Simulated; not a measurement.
Review of an SCF result for SrCuO2

We look at SrCuO2: the coordinates of a database entry, unrelaxed (space group Cmcm), with 8 atoms per cell. Forces or pressure are large there, so the entry is far from the computed equilibrium and may be faulty or of a sample under other conditions, or the chosen U doesn't suit it. Source: COD entry 1525982, which need not be the ambient phase.

All numbers below come from a development build ahead of 0.2.0, DFT, PBE+U, PAW, plane waves, scalar-relativistic.

```yaml
crystal:
  lattice:
    - [1.786, -8.1595, 0.0]
    - [1.786, 8.1595, 0.0]
    - [0.0, 0.0, 3.884]
  atoms:
    - { symbol: O, position: [0.058, 0.942, 0.25] }
    - { symbol: O, position: [0.942, 0.058, 0.75] }
    - { symbol: O, position: [0.819, 0.181, 0.25] }
    - { symbol: O, position: [0.181, 0.819, 0.75] }
    - { symbol: Cu, position: [0.938, 0.062, 0.25], spin: 1.0 }
    - { symbol: Cu, position: [0.062, 0.938, 0.75], spin: 1.0 }
    - { symbol: Sr, position: [0.68, 0.32, 0.25] }
    - { symbol: Sr, position: [0.32, 0.68, 0.75] }
  symmetry: { detect: false, time_reversal: true }
magnetization:
  spin_polarized: true
hamiltonian:
  xc: pbe
  pseudopotentials: { kind: paw }
  hubbard:
    sites:
      - { site: 4, l: d, u_eff: 4.0, starting_ns: [{ spin: up, occupation_matrix: s4up }, { spin: down, occupation_matrix: s4down }] }
      - { site: 5, l: d, u_eff: 4.0, starting_ns: [{ spin: up, occupation_matrix: s5up }, { spin: down, occupation_matrix: s5down }] }
    occupation_matrices:
      s4up:
        matrix:
          - [0.999999, 0.0, 0.0, 0.0, 0.0]
          - [0.0, 0.999999, 0.0, 0.0, 0.0]
          - [0.0, 0.0, 0.999999, 0.0, 0.0]
          - [0.0, 0.0, 0.0, 0.999999, 0.0]
          - [0.0, 0.0, 0.0, 0.0, 0.999999]
      s4down:
        matrix:
          - [0.691872, -0.401406, 0.21396, 0.018787, 0.076976]
          - [-0.401406, 0.477075, 0.278732, 0.024474, 0.100279]
          - [0.21396, 0.278732, 0.851428, -0.013045, -0.053452]
          - [0.018787, 0.024474, -0.013045, 0.998854, -0.004693]
          - [0.076976, 0.100279, -0.053452, -0.004693, 0.980769]
      s5up:
        matrix:
          - [0.999999, 0.0, 0.0, 0.0, 0.0]
          - [0.0, 0.999999, 0.0, 0.0, 0.0]
          - [0.0, 0.0, 0.999999, 0.0, 0.0]
          - [0.0, 0.0, 0.0, 0.999999, 0.0]
          - [0.0, 0.0, 0.0, 0.0, 0.999999]
      s5down:
        matrix:
          - [0.616997, -0.351751, -0.105009, 0.137824, 0.287332]
          - [-0.351751, 0.676949, -0.09644, 0.126578, 0.263887]
          - [-0.105009, -0.09644, 0.971208, 0.037788, 0.078779]
          - [0.137824, 0.126578, 0.037788, 0.950403, -0.103397]
          - [0.287332, 0.263887, 0.078779, -0.103397, 0.784439]
basis:
  ecutwfc: 420
kpoints:
  mp_grid: { grid: [5, 5, 5] }
scf:
  occupations: { method: fermi_dirac, width: 0.02 }
  lower_state_search: "off"
  max_iter: 200
output:
  forces: true
  stress: true
```

Launched as:
```sh
dft run input.yaml --threads 2 --pin off --max-ram 5120MiB --backend cpu --events-out ev --progress --plain --runs-dir out
```

Wall time and machine: 96 s on 2 threads of Arm Neoverse V1, on a shared host, peak memory 0.82 GiB.

The end of the output:

```
SCF converged after 24 iterations
Magnetization: 1.2000 μB (41.6000 up, 40.4000 down)
Absolute magnetization: 1.2717 μB (∫|ρ↑−ρ↓|, with the PAW one-centre terms)
Spin contamination: 0.0161 ħ² per cell (⟨S²⟩ above its minimum at these occupations)
Per-site moments (μB) at R_I (Å): [(0.1448, 0.8015), (0.1448, 0.8015), (0.0484, 0.8010), (0.0484, 0.8010), (0.3873, 0.8010), (0.3873, 0.8010), (0.0030, 0.9356), (0.0030, 0.9356)]
Free energy (F): -22610.034972 eV
Harris-Foulkes:  -22610.034972 eV  (|F-HF|=1.72e-8)
Internal energy: -22610.033376 eV  (E = F + TS)
E sigma→0 (E₀):  -22610.034174 eV
Entropy (-TS):   -0.001595 eV (-0.199 meV/atom)
Fermi energy:    9.819085 eV
--- Specified on-site occupations, and those of the state reported ---
  electrons in the specified blocks: 18.0000 specified, 18.8838 found
  site 5 (l=d) ↓: largest change of an orbital's occupation 0.9363; electrons 4.0000 specified, 4.5431 found; spectral distance 0.5819
  site 4 (l=d) ↓: largest change of an orbital's occupation 0.9292; electrons 4.0000 specified, 4.5431 found; spectral distance 0.5819
  site 5 (l=d) ↑: largest change of an orbital's occupation 0.0660; electrons 5.0000 specified, 4.8988 found; spectral distance 0.0713
  site 4 (l=d) ↑: largest change of an orbital's occupation 0.0660; electrons 5.0000 specified, 4.8988 found; spectral distance 0.0713
--- Forces (eV/Å), atoms counted from 1 ---
  atom   1  O      0.00000024     0.05060733     0.00000282
  atom   2  O     -0.00000035    -0.05086453     0.00000274
  atom   3  O     -0.00000033    -0.12002043    -0.00000285
  atom   4  O      0.00000044     0.12019904    -0.00000019
  atom   5  Cu    -0.00000049    -0.18821871    -0.00000046
  atom   6  Cu    -0.00000029     0.18832238    -0.00000339
  atom   7  Sr     0.00000058     2.49349542     0.00000104
  atom   8  Sr     0.00000072    -2.49361160     0.00000191
--- Stress (GPa, compression-positive) ---
        2.578254      -0.000002       0.000005
       -0.000001       7.873708      -0.000002
        0.000004      -0.000005       5.938010
  P = ⅓ Tr σ = 5.4633 GPa (54.633 kbar)
```

The mesh is too coarse to rank close states of a metal with certainty: differences of some tens of meV/atom may change, at times in sign.

A small moment in a metal is sensitive to the mesh and the smearing. A static U favours moments and orbital order; the result depends on U and need not be the measured state.

Site moments are taken inside atomic spheres and don't add up to the total.

Eigenvalues of the Hubbard occupation matrices: Cu5 up 0.93 0.97 1.00 1.00 1.00, down 0.58 0.97 1.00 1.00 1.00; Cu6 up 0.93 0.97 1.00 1.00 1.00, down 0.58 0.97 1.00 1.00 1.00.

**Question.** Has the SCF ended in the lowest solution? If not, by how much is it too high?

**Answer.** No, on this mesh. A state 2.2 meV/atom (0.018 eV per cell) lower exists in this cell: ferromagnetic, site moments Cu5 0.12, Cu6 0.12 μB, total 0.40 μB per cell, no gap on the k-mesh. It was reached from: parallel moments, default search for lower states [Cu5 1.00, Cu6 1.00 μB]; parallel moments, Broyden mixing, no switch to direct minimisation [Cu5 1.00, Cu6 1.00 μB]. Its occupation eigenvalues are Cu5 up 0.84 0.97 1.00 1.00 1.00, down 0.73 0.97 1.00 1.00 1.00; Cu6 up 0.84 0.97 1.00 1.00 1.00, down 0.73 0.97 1.00 1.00 1.00. The wrong state matters: forces differ by up to 0.18 eV/Å (largest force 2.53 there, 2.49 eV/Å here). States within about 5 meV/atom are too close for this mesh, smearing and search to settle their order. The order of the states may change once the cell relaxes. “Lowest” means lowest among the runs made in this cell.
